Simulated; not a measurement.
# SnPt (P6_3/mmc): reference runs

Reference runs on SnPt: the cell as given and a disturbed copy.

Program: an electronic-structure code. These are calculated values, not measurements. Logs are shortened: lines on timing, memory, paths and dates and some standing lists are left out, and cuts for length are marked.

### Step 1. Starting point

It takes space group P6_3/mmc (No. 194, hexagonal). The conventional cell has a = 4.101 Å, b = 4.101 Å, c = 5.441 Å, α = 90.00°, β = 90.00°, γ = 120.00°. Pt (site symmetry -3m) has 2 Pt at 2.72 Å and 6 Sn at 2.73 Å as nearest neighbours. Sn (site symmetry -6m2) is surrounded by 6 Pt at 2.73 Å.

### Step 2. Single point, PBE

File input.yaml:

```yaml
crystal:
  lattice:
    - [4.1014, 0.0, 0.0]
    - [-2.0507, 3.5519165911, 0.0]
    - [0.0, 0.0, 5.4405]
  atoms:
    - { symbol: Pt, position: [0.0, 0.0, 0.5] }
    - { symbol: Pt, position: [0.0, 0.0, 0.0] }
    - { symbol: Sn, position: [0.6666666667, 0.3333333333, 0.75] }
    - { symbol: Sn, position: [0.3333333333, 0.6666666667, 0.25] }
kpoints:
  mp_grid: { grid: [8, 8, 5] }
scf:
  occupations: { method: fermi_dirac, width: 0.05 }
hamiltonian:
  xc: pbe
  pseudopotentials: { kind: all_electron, lapw: { basis_error: 0.001 } }
output:
  forces: true
  stress: true
  eigenvalues: true
  populations: true
```

Potentials or basis: all-electron LAPW, scalar-relativistic.

The run is started by

```
dft run input.yaml --threads 2 --pin off --max-ram 6144MiB --backend cpu --events-out ev --progress --plain --runs-dir out
```

The log of the run:

```text
Warning: RAYON_NUM_THREADS=2 ignored (pool sized by the plan → 2); use --threads N
Pt: projections on atomic orbitals take those of the free atom 1s2 2s2 2p6 3s2 3p6 3d10 4s2 4p6 4d10 4f14 5s2 5p6 5d9 6s1, of charge +0.00 (hamiltonian.pseudopotentials.projection_atoms)
Sn: projections on atomic orbitals take those of the free atom 1s2 2s2 2p6 3s2 3p6 3d10 4s2 4p6 4d10 5s2 5p2, of charge +0.00 (hamiltonian.pseudopotentials.projection_atoms)
LAPW: plane waves up to 8.616 Å⁻¹, error target 1.0e-3 eV per atom; small_component_spin mean_spin; Sn in spheres of 1.360 Å, 22 of its electrons in bands, Dirac shells []; Pt in spheres of 1.360 Å, 42 of its electrons in bands, Dirac shells [] (how accurate: hamiltonian.pseudopotentials.lapw.basis_error, Limitations)
Engine: dft, aarch64-unknown-linux-gnu
Pseudopotentials: kind: all_electron
Pseudopotential: Pt, LAPW, valence charge 42, lapw/all_electron/scalar/gaussian/Pt, Koelling and Harmon's equation, gaussian nucleus
Pseudopotential: Sn, LAPW, valence charge 22, lapw/all_electron/scalar/gaussian/Sn, Koelling and Harmon's equation, gaussian nucleus
Functional definition: PBE
  parameter kappa = 0.804
  parameter beta = 0.06672455060314922
  exchange = pbe_x(kappa = kappa, mu = beta*pi^2/3)
  correlation = pbe_c(beta = beta)
Crystal: 4 atoms, lattice volume = 79.256 Å³
Basis set: ecut = 282.8051566417432 eV, 879 PW (Γ), exchange–correlation at level 2
Bands: 77, of which v1, the nominal top of the filled ones, is band 64 counted from 1 (63 counted from 0)
Symmetry: 24 space group operations
Space group: P63/mmc (ITA 194), of the structure as read, at distance tolerance 4.3e-5 Å
k-points: 30 of 320
Non-local potential: Pt, projectors of the file, none
Non-local potential: Sn, projectors of the file, none
Initial density: superposition of atomic densities (chi_scale 0.1, normalization cell, long waves kept (reshape's long-wave potential 0.00 eV rms))
Initial wavefunctions: plane waves of lowest kinetic energy (no species holds an atomic orbital)
Functional: x = pbe(κ = 0.804, μ = 0.2195149727645171), c = pbe(β = 0.06672455060314922)
iter 1 solved again at ethr=2.11e-4 eV; its pass at ethr=1.00e-1 eV (dr2=2.70e-1 eV) is discarded
SCF iter   1: F=—  HF=-1338096.258456 eV  |F-HF|=—  |Δ(HF+E_count)|=         —  Δρ=2.42e-2  dr2=2.72e-1  ethr=2.11e-4  ⟨swp⟩=2.8  Hψ=14823  notcnv=0
preconditioner: auto → LDOS  [metal: Δε(μ)=0.105 eV  Ē_g=18.540 eV  σ=0.050 eV  W_gap=0.44  n_scr=34 (ndim 8)  ℏωp=28.9 eV  f_vac=0.066  D(μ)=0.75/eV (n_scr^D=2)  β→1.0]
SCF iter   2: F=—  HF=-1338096.625065 eV  |F-HF|=—  |Δ(HF+E_count)|=   3.67e-1  Δρ=1.92e-2  dr2=5.69e-1  ethr=2.11e-4  ⟨swp⟩=3.0  Hψ=7403  notcnv=0
iter 3 solved again at ethr=5.27e-6 eV; its pass at ethr=2.11e-4 eV (dr2=6.74e-3 eV) is discarded
SCF iter   3: F=—  HF=-1338095.708357 eV  |F-HF|=—  |Δ(HF+E_count)|=   9.17e-1  Δρ=3.49e-3  dr2=6.74e-3  ethr=5.27e-6  ⟨swp⟩=2.0  Hψ=11711  notcnv=0
SCF iter   4: F=—  HF=-1338095.702243 eV  |F-HF|=—  |Δ(HF+E_count)|=         —  Δρ=8.13e-4  dr2=3.57e-4  ethr=5.26e-6  ⟨swp⟩=2.0  Hψ=6579  notcnv=0
the basis was enlarged: its passes take 683.8 KiB over the memory plan, 2 of 2 planned eigensolver slots
SCF iter   5: F=—  HF=-1338095.700117 eV  |F-HF|=—  |Δ(HF+E_count)|=   2.13e-3  Δρ=2.70e-4  dr2=4.24e-5  ethr=2.79e-7  ⟨swp⟩=2.4  Hψ=6597  notcnv=0
SCF iter   6: F=—  HF=-1338095.700168 eV  |F-HF|=—  |Δ(HF+E_count)|=   5.10e-5  Δρ=4.49e-5  dr2=1.31e-6  ethr=3.31e-8  ⟨swp⟩=3.0  Hψ=6851  notcnv=0
SCF iter   7: F=—  HF=-1338095.700169 eV  |F-HF|=—  |Δ(HF+E_count)|=   6.19e-7  Δρ=1.09e-5  dr2=1.05e-7  ethr=1.02e-9  ⟨swp⟩=3.0  Hψ=6833  notcnv=0
SCF iter   8: F=-1338095.700169 eV  HF=-1338095.700169 eV  |F-HF|=1.09e-8  |Δ(HF+E_count)|=   1.09e-7  Δρ=3.52e-6  dr2=5.83e-9  ethr=8.24e-11  ⟨swp⟩=3.0  Hψ=6711  notcnv=0
SCF 1 converged in 8 iterations: F = -1338095.700169 eV  dr2 = 5.83e-9
SCF converged after 8 iterations
Free energy (F): -1338095.700169 eV
Harris-Foulkes:  -1338095.700169 eV  (|F-HF|=1.09e-8)
Internal energy: -1338095.692632 eV  (E = F + TS)
E sigma→0 (E₀):  -1338095.696401 eV
Entropy (-TS):   -0.007537 eV (-1.884 meV/atom)
Fermi energy:    20.652009 eV
--- Per-component energies (eV) ---
  E_band       = -8435.712538
  E_kinetic    = 1491356.262948
  E_xc         = -28388.378982
  E_electrostatic = -2801063.576598  (all electrons and nuclei)
  E_smearing   = -0.007537  (= −TS)
  E_closure    = 0.000000  (closes the sum)
  E_atoms      = -1338073.656354  (free atoms, spherical and without spin; not in F)
  Σ components = -1338095.700169   (vs F -1338095.700169, Δ=0.00e0)
  Basis errors (estimates in eV, not in F): energy 3.1e-4 per atom: plane waves 2.7e-4 (1.5e-4 summed), levels above the bands 4.8e-104, relativity 5.8e-8, radial functions 4.5e-5, core shells 1.9e-7; eigenvalues (radial functions only) 1.7e-6; not estimated: angular momenta, meshes, grids; target (lapw.basis_error) 1.0e-3; muffin-tin radii Sn 1.360 Å, Pt 1.360 Å
--- Forces (eV/Å), atoms counted from 1 ---
  atom   1  Pt    -0.00000000    -0.00000000    -0.00000000
  atom   2  Pt    -0.00000000    -0.00000000     0.00000000
  atom   3  Sn    -0.00000000     0.00000000    -0.00000000
  atom   4  Sn     0.00000000    -0.00000000     0.00000000
  max |Σ_I F_I| component: 1.58e-30 eV/Å
--- Stress (GPa, compression-positive) ---
        7.670526      -0.000000       0.000000
        0.000000       7.670526       0.000000
        0.000000       0.000000       7.646772
  P = ⅓ Tr σ = 7.6626 GPa (76.626 kbar)
--- Band table (eV; the first three rows and the last of 30) ---
  k-point 0: bands = ["-282.8578", "-282.8578", "-282.8578", "-282.8578", "-282.8511", "-282.8511", "-282.8119", "-282.8119", "-282.8119", "-282.8119", "-108.8868", "-108.8868", "-78.0775", "-78.0626", "-64.6923", "-64.6915", "-64.6697", "-64.6697", "-64.6695", "-64.6695", "-46.6128", "-46.6110", "-46.5818", "-46.5818", "-46.5806", "-46.5806", "-46.5805", "-46.5805", "-46.5574", "-46.5566", "-46.5566", "-46.5561", "-46.5561", "-46.5559", "-32.5633", "-32.2985", "-32.2985", "-32.2682", "-32.2682", "-32.2506", "-1.0006", "-1.0006", "-0.9507", "-0.9507", "-0.9417", "-0.9316", "-0.9316", "-0.9243", "-0.9023", "-0.9023", "9.1682", "14.1665", "14.3871", "14.8716", "15.2051", "15.2051", "16.3898", "16.3898", "17.3340", "17.3340", "18.6469", "18.6469", "21.8593", "22.4103", "22.4103", "24.4412", "25.4536", "25.9642", "25.9642", "26.5482", "27.3219", "27.3219", "29.5134", "29.5648", "29.5648", "31.1275", "31.9170"]
  k-point 1: bands = ["-282.8578", "-282.8578", "-282.8578", "-282.8578", "-282.8511", "-282.8511", "-282.8119", "-282.8119", "-282.8119", "-282.8119", "-108.8868", "-108.8868", "-78.0761", "-78.0640", "-64.6922", "-64.6916", "-64.6697", "-64.6697", "-64.6695", "-64.6695", "-46.6127", "-46.6111", "-46.5817", "-46.5817", "-46.5807", "-46.5807", "-46.5805", "-46.5805", "-46.5573", "-46.5565", "-46.5565", "-46.5562", "-46.5562", "-46.5561", "-32.5339", "-32.2956", "-32.2956", "-32.2810", "-32.2711", "-32.2711", "-0.9936", "-0.9936", "-0.9521", "-0.9521", "-0.9397", "-0.9312", "-0.9312", "-0.9256", "-0.9086", "-0.9086", "9.4043", "12.6086", "15.1632", "15.3790", "15.3790", "15.9070", "16.5240", "16.5240", "17.1118", "17.1118", "18.2299", "18.2299", "21.2601", "22.9916", "22.9916", "24.2904", "25.0149", "25.8063", "25.8063", "27.0740", "27.4177", "27.4177", "28.8128", "29.0593", "29.0593", "30.0149", "32.3107"]
  k-point 2: bands = ["-282.8578", "-282.8578", "-282.8578", "-282.8578", "-282.8511", "-282.8511", "-282.8119", "-282.8119", "-282.8119", "-282.8119", "-108.8868", "-108.8868", "-78.0724", "-78.0677", "-64.6920", "-64.6917", "-64.6696", "-64.6696", "-64.6695", "-64.6695", "-46.6122", "-46.6116", "-46.5814", "-46.5814", "-46.5810", "-46.5810", "-46.5805", "-46.5805", "-46.5569", "-46.5565", "-46.5564", "-46.5564", "-46.5563", "-46.5563", "-32.4565", "-32.3599", "-32.2881", "-32.2881", "-32.2787", "-32.2787", "-0.9762", "-0.9762", "-0.9594", "-0.9594", "-0.9347", "-0.9293", "-0.9290", "-0.9290", "-0.9214", "-0.9214", "10.0923", "11.1823", "15.8655", "15.8655", "15.9300", "16.5333", "16.5333", "16.5944", "16.9096", "16.9096", "17.5062", "17.5062", "21.0935", "22.4831", "24.1600", "24.1600", "25.2224", "25.2224", "26.1818", "27.4700", "27.6930", "27.6930", "27.9581", "28.0869", "28.2273", "28.2273", "34.3352"]
  k-point 29: bands = ["-282.8578", "-282.8578", "-282.8578", "-282.8578", "-282.8511", "-282.8511", "-282.8119", "-282.8119", "-282.8119", "-282.8119", "-108.8868", "-108.8868", "-78.0723", "-78.0677", "-64.6919", "-64.6919", "-64.6696", "-64.6696", "-64.6696", "-64.6696", "-46.6122", "-46.6116", "-46.5814", "-46.5814", "-46.5810", "-46.5810", "-46.5805", "-46.5805", "-46.5569", "-46.5565", "-46.5564", "-46.5564", "-46.5563", "-46.5563", "-32.4561", "-32.3597", "-32.2901", "-32.2895", "-32.2806", "-32.2800", "-0.9792", "-0.9699", "-0.9699", "-0.9422", "-0.9358", "-0.9295", "-0.9216", "-0.9200", "-0.8987", "-0.8981", "12.4314", "12.4749", "14.6683", "15.2675", "15.5079", "16.1252", "16.5275", "16.7365", "16.9923", "17.3583", "17.4190", "17.6084", "18.6861", "19.0838", "19.6235", "20.3632", "25.8713", "26.2344", "27.5898", "27.8667", "28.8864", "29.8892", "30.2033", "30.5596", "31.4060", "31.8916", "32.7737"]
--- Löwdin populations: 4 sites ---
  site symbol       q [e]
     0     Pt     77.7835
     1     Pt     77.7835
     2     Sn     50.0870
     3     Sn     50.0870
  spilling = 0.001012 (of n_electrons = 256.000000)
```

Wall time 33 s (2 threads of Arm Neoverse V1, shared host); peak memory 0.66 GiB.

What came out:

- Free energy: -1338095.7002 eV
- Pressure: 7.7 GPa
- Band gap on the k mesh: none (metal or under the smearing width)

Spin-orbit coupling is left out, which matters for the levels of Pt.

### Step 3. Single point, PBE (atoms moved at random, drawn with an rms of 0.05 Å)

File input.yaml:

```yaml
crystal:
  lattice:
    - [4.1014, 0.0, 0.0]
    - [-2.0507, 3.5519165911, 0.0]
    - [0.0, 0.0, 5.4405]
  atoms:
    - { symbol: Pt, position: [-0.003976, 0.005026, 0.508913] }
    - { symbol: Pt, position: [0.000177, 0.000344, -0.001176] }
    - { symbol: Sn, position: [0.646489, 0.322681, 0.761662] }
    - { symbol: Sn, position: [0.331971, 0.675044, 0.252907] }
kpoints:
  mp_grid: { grid: [8, 8, 5] }
scf:
  occupations: { method: fermi_dirac, width: 0.05 }
hamiltonian:
  xc: pbe
  pseudopotentials: { kind: all_electron, lapw: { basis_error: 0.001 } }
output:
  forces: true
  stress: true
  eigenvalues: true
  populations: true
```

Potentials or basis: all-electron LAPW, scalar-relativistic.

The run is started by

```
dft run input.yaml --threads 2 --pin off --max-ram 6144MiB --backend cpu --events-out ev --progress --plain --runs-dir out
```

Run time: 6 min. Hardware: 2 threads of Arm Neoverse V1, shared host; peak memory 1.8 GiB.

The run converged. Its results:

- Free energy: -1338095.6427 eV
- Pressure: 8.1 GPa
- Largest force: 0.997 eV/Å
- Band gap on the k mesh: none (metal or under the smearing width)

Forces in eV/Å, atoms in the order of the input:
```
Pt  -0.186 -0.138 -0.731
Pt  -0.390 -0.128  0.909
Sn   0.534  0.491 -0.363
Sn   0.041 -0.226  0.184
```

Stress tensor (GPa, compression positive):
```
 9.48  0.97 -0.13
 0.97  6.59 -0.19
-0.13 -0.19  8.23
```

Levels at points of the mesh, in eV from the Fermi level:
```
             k point  band 62  band 63  band 64  band 65  band 66  band 67
  (0.00, 0.00, 0.00)    -1.98     1.19     1.63     1.92     3.77     4.82
 (0.00, -0.50, 0.00)    -2.07    -2.00    -1.72    -1.51     1.06     2.60
 (-0.50, 0.00, 0.00)    -2.00    -1.95    -1.91    -1.52     1.05     2.70
(-0.50, -0.50, 0.00)    -2.04    -1.98    -1.80    -1.50     1.05     2.65
```

Spin-orbit coupling is left out, which matters for the levels of Pt.
